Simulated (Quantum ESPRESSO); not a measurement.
# GaAs (P6_3mc) in Quantum ESPRESSO: notebook, part 2 of 2

Quantum ESPRESSO 7.5.

### 3 Phonons, WC

pw.in

```
&CONTROL
  calculation = 'scf'
  prefix = 'pwscf'
  outdir = './tmp'
  pseudo_dir = './pseudo'
  tprnfor = .true.
  tstress = .true.
  disk_io = 'low'
/
&SYSTEM
  ibrav = 0
  nat = 4
  ntyp = 2
  ecutwfc = 84
  nbnd = 38
  input_dft = 'wc'
  occupations = 'smearing'
  smearing = 'fd'
  degauss = 0.00367493
/
&ELECTRONS
  conv_thr = 8d-10
  electron_maxstep = 120
  mixing_beta = 0.5
/
ATOMIC_SPECIES
As    74.9216 As.upf
Ga    69.7230 Ga.upf
CELL_PARAMETERS angstrom
   3.9935904432    0.0000000000    0.0000000000
  -1.9967952216    3.4585507761    0.0000000000
   0.0000000000    0.0000000000    6.5861091900
ATOMIC_POSITIONS crystal
As     0.6666666667    0.3333333333    0.8740159000
As     0.3333333333    0.6666666667    0.3740159000
Ga     0.6666666667    0.3333333333    0.4999841000
Ga     0.3333333333    0.6666666667    0.9999841000
K_POINTS automatic
6 6 2 0 0 1
```

scf2.in

```
&CONTROL
  calculation = 'scf'
  prefix = 'pwscf'
  outdir = './tmp'
  pseudo_dir = './pseudo'
  tprnfor = .true.
  tstress = .true.
  disk_io = 'low'
/
&SYSTEM
  ibrav = 0
  nat = 4
  ntyp = 2
  ecutwfc = 84
  nbnd = 38
  input_dft = 'wc'
  occupations = 'fixed'
/
&ELECTRONS
  conv_thr = 1d-13
  electron_maxstep = 120
  mixing_beta = 0.5
  startingpot = 'file'
  startingwfc = 'file'
/
ATOMIC_SPECIES
As    74.9216 As.upf
Ga    69.7230 Ga.upf
CELL_PARAMETERS angstrom
   3.9935904432    0.0000000000    0.0000000000
  -1.9967952216    3.4585507761    0.0000000000
   0.0000000000    0.0000000000    6.5861091900
ATOMIC_POSITIONS crystal
As     0.6666666667    0.3333333333    0.8740159000
As     0.3333333333    0.6666666667    0.3740159000
Ga     0.6666666667    0.3333333333    0.4999841000
Ga     0.3333333333    0.6666666667    0.9999841000
K_POINTS automatic
6 6 2 0 0 1
```

ph.in

```
phonons of GaAs
&INPUTPH
  prefix = 'pwscf'
  outdir = './tmp'
  tr2_ph = 1d-16
  fildyn = 'dyn'
  niter_ph = 60
  alpha_mix(1) = 0.7
  epsil = .true.
/
0.0000000000 0.0000000000 0.0000000000
```

dynmat.in

```
&INPUT
  fildyn = 'dyn'
  asr = 'crystal'
  lperm = .true.
  filout = 'dynmat.disp'
  fileig = 'dynmat.eig'
/
```

dynmat_lo.in

```
&INPUT
  fildyn = 'dyn'
  asr = 'crystal'
  filout = 'dynmat_lo.disp'
  fileig = 'dynmat_lo.eig'
  q(1) = 0
  q(2) = 0
  q(3) = 1
/
```

Potentials or basis: PseudoDojo 0.4.1 SR PBE standard.

Run with:

```bash
OMP_NUM_THREADS=1 pw.x -in pw.in > pw.out
OMP_NUM_THREADS=1 pw.x -in scf2.in > scf2.out
OMP_NUM_THREADS=1 ph.x -in ph.in > ph.out
OMP_NUM_THREADS=1 dynmat.x -in dynmat.in > dynmat.out
OMP_NUM_THREADS=1 dynmat.x -in dynmat_lo.in > dynmat_lo.out
```

pw.out:

```text
This program is part of the open-source Quantum ESPRESSO suite
     for quantum simulation of materials; please cite
         "P. Giannozzi et al., J. Phys.:Condens. Matter 21 395502 (2009);
         "P. Giannozzi et al., J. Phys.:Condens. Matter 29 465901 (2017);
         "P. Giannozzi et al., J. Chem. Phys. 152 154105 (2020);
     in publications or presentations arising from this work. More details at

     IMPORTANT: XC functional enforced from input :
     Exchange-correlation= WC
                           (   1   4  11   4   0   0   0)
     Any further DFT definition will be discarded
     Please, verify this is what you really want

     Message from routine setup:
     using ibrav=0 with symmetry is DISCOURAGED, use correct ibrav instead

     G-vector sticks info
     --------------------
     sticks:   dense  smooth     PW     G-vecs:    dense   smooth      PW
     Sum        1309    1309    367                63829    63829    9561

     Using Slab Decomposition

     bravais-lattice index     =            0
     lattice parameter (alat)  =       7.5468  a.u.
     unit-cell volume          =     613.8796 (a.u.)^3
     number of atoms/cell      =            4
     number of atomic types    =            2
[... 152 lines left out ...]
    -6.1031  -6.1031  -6.0944  -6.0944  -3.9933  -2.8202   2.6403   6.4793
     7.5525   7.5525   8.4210   8.4210   9.4608  10.3189  12.3484  12.3484
    12.5768  13.6409  13.6409  16.1474  16.4043  17.2474
[... 11 lines left out ...]
   -26.4925 -26.4924 -26.4879 -26.4875 -26.4874 -26.4868 -26.4779 -26.4777
   -26.4771 -26.4769  -6.2758  -6.2467  -6.1590  -6.1560  -6.1428  -6.1419
    -6.1117  -6.1045  -6.0987  -6.0903  -2.9748  -2.0400   2.1895   3.5285
     4.9060   6.3708   7.1748   7.3933   9.8031  10.6520  12.0277  13.6361
    13.7789  14.8591  16.1670  16.5561  16.8902  17.9106

          k = 0.0000-0.5774 0.1516 (  7984 PWs)   bands (ev):

   -26.4923 -26.4923 -26.4880 -26.4876 -26.4874 -26.4867 -26.4779 -26.4778
   -26.4768 -26.4766  -6.2838  -6.2649  -6.1555  -6.1524  -6.1377  -6.1358
    -6.1141  -6.1052  -6.0949  -6.0881  -2.3572  -1.8009   1.7009   2.4109
     5.1565   6.0943   6.6822   7.1328   9.8913  10.0245  12.2496  12.7272
    13.8319  14.6360  17.4312  18.0495  19.0560  19.3159
[... 19 lines left out ...]
   -26.4921 -26.4921 -26.4877 -26.4876 -26.4876 -26.4870 -26.4774 -26.4772
   -26.4772 -26.4771  -6.2738  -6.2738  -6.1573  -6.1421  -6.1421  -6.1382
    -6.1051  -6.1031  -6.1031  -6.0966  -1.8629  -1.8629   2.0929   2.0929
     4.2639   5.4424   6.1748   6.1748  11.5203  11.8313  11.8313  14.7247
    14.7247  15.0810  16.2887  16.2887  16.7620  17.2354

     the Fermi energy is     8.9581 ev

!    total energy              =    -729.36114841 Ry
     estimated scf accuracy    <          1.6E-10 Ry
     smearing contrib. (-TS)   =      -0.00000020 Ry
     internal energy E=F+TS    =    -729.36114821 Ry

     The total energy is F=E-TS. E is the sum of the following terms:
     one-electron contribution =    -386.28018925 Ry
     hartree contribution      =     230.05518438 Ry
     xc contribution           =    -177.84965183 Ry
     ewald contribution        =    -395.28649151 Ry

     convergence has been achieved in   9 iterations

     Forces acting on atoms (cartesian axes, Ry/au):

     atom    1 type  1   force =     0.00000000   -0.00000000   -0.00013992
     atom    2 type  1   force =    -0.00000000    0.00000000   -0.00013992
     atom    3 type  2   force =     0.00000000    0.00000000    0.00013992
     atom    4 type  2   force =     0.00000000    0.00000000    0.00013992

     Total force =     0.000280     Total SCF correction =     0.000017

     Computing stress (Cartesian axis) and pressure

          total   stress  (Ry/bohr**3)                   (kbar)     P=       -1.11
  -0.00000506  -0.00000000   0.00000000           -0.74       -0.00        0.00
   0.00000000  -0.00000506   0.00000000            0.00       -0.74        0.00
   0.00000000   0.00000000  -0.00001261            0.00        0.00       -1.86

=------------------------------------------------------------------------------=
   JOB DONE.
=------------------------------------------------------------------------------=
```

ph.out:

```text
This program is part of the open-source Quantum ESPRESSO suite
     for quantum simulation of materials; please cite
         "P. Giannozzi et al., J. Phys.:Condens. Matter 21 395502 (2009);
         "P. Giannozzi et al., J. Phys.:Condens. Matter 29 465901 (2017);
         "P. Giannozzi et al., J. Chem. Phys. 152 154105 (2020);
     in publications or presentations arising from this work. More details at

[... 335 lines left out ...]

     INITIALIZATION:

     DIELECTRIC CONSTANT AND EFFECTIVE CHARGES:

     DYNAMICAL MATRIX:

      Additional routines

=------------------------------------------------------------------------------=
   JOB DONE.
=------------------------------------------------------------------------------=
```

What came out:

```
Free energy                                             : -9923.4640 eV
Pressure after relaxing                                 : -0.1 GPa
Largest force after relaxing                            : 0.004 eV/Å
Highest phonon frequency at Γ, LO-TO splitting left out : 263 cm⁻¹
```

Forces on the atoms (eV/Å):
```
As   0.000  0.000 -0.004
As   0.000  0.000 -0.004
Ga   0.000  0.000  0.004
Ga   0.000  0.000  0.004
```

Levels at points of the mesh, in eV from the valence-band top:
```
           k point  band 26  band 27  band 28  band 29  band 30  band 31
(0.00, 0.00, 0.25)    -0.87     0.00     0.00     1.04     1.90     3.93
```

Phonon frequencies in cm⁻¹ (negative: imaginary):
| q point | frequencies |
| --- | --- |
| (0.000, 0.000, 0.000) | -3 2 2 54 54 203 228 253 253 259 263 263 |

Optical modes at Γ, degenerate ones joined, polar ones without the macroscopic field:
```
cm⁻¹  components  symmetry     active in
  54           2        E2         Raman
 203           1        B1        silent
 228           1        B1        silent
 252           2        E2         Raman
 259           1        A1  IR and Raman
 263           2        E1  IR and Raman
```

Caveat: the k mesh is coarse (spacing up to 0.48 Å⁻¹), so the values aren't converged; the potentials were made for another functional, which shifts forces and pressure; the shifted mesh misses Γ, where the gap is smaller or closed, so treating the crystal as an insulator may be wrong and the dielectric response too small.
